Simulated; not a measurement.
## Relaxation of AgRh

Theory: DFT PBE, scalar-relativistic, plane waves, PAW. Settings: 420 eV cutoff, 18×18×10 k-mesh, Gaussian smearing of 0.10 eV, no spin polarisation.

What was changed in AgPd: Pd → Rh on all its sites, cell and atoms relaxed.

Input:

```yaml
crystal:
  lattice:
    - [2.7757386338, 0.0, 0.0]
    - [-1.3878693169, 2.4038601711, 0.0]
    - [0.0, 0.0, 4.7431634043]
  atoms:
    - { symbol: Ag, position: [0.0, 0.0, 0.5] }
    - { symbol: Rh, position: [0.6666666667, 0.3333333333, 0.0] }
basis:
  ecutwfc: 420
kpoints:
  mp_grid: { grid: [18, 18, 10] }
hamiltonian:
  xc: pbe
scf:
  occupations: { method: gaussian, width: 0.1 }
output:
  forces: true
  stress: true
  eigenvalues: true
relax:
  adjacent_minimum: "off"
  f_tol: 0.01
  max_steps: 60
  cell: { stress_tol: 0.1 }
```

F is the free energy. Steps run on the plane waves of an earlier cell, but the last one, and at times one on the way, on a freshly chosen basis, so a repeated geometry can differ a little in energy.

Steps:

```csv
step,F − F(1) (eV),largest force component (eV/Å),V (Å³/atom),P (GPa)
1,0.0000,0.000,15.824,-0.15
2,-0.0011,0.000,15.819,0.06
3,-0.0011,0.000,15.825,-0.02
4,-0.0011,0.000,15.825,-0.02
```

Relaxed structure:

```xyz
2
Lattice="2.7670 0.0000 0.0000 -1.3835 2.3963 0.0000 0.0000 0.0000 4.7734" Properties=species:S:1:pos:R:3 pbc="T T T"
Ag    0.0000    0.0000    2.3867
Rh    1.3835    0.7988    0.0000
```

The structure is hexagonal, space group P-6m2 (No. 187). The conventional cell has a = 2.767 Å, b = 2.767 Å, c = 4.773 Å, α = 90.00°, β = 90.00°, γ = 120.00°. Ag (site symmetry -6m2) has 6 Ag at 2.77 Å and 6 Rh at 2.87 Å as nearest neighbours. Rh (site symmetry -6m2) is surrounded by 6 Rh at 2.77 Å and 6 Ag at 2.87 Å.

The run converged. The run took about 60 core-seconds.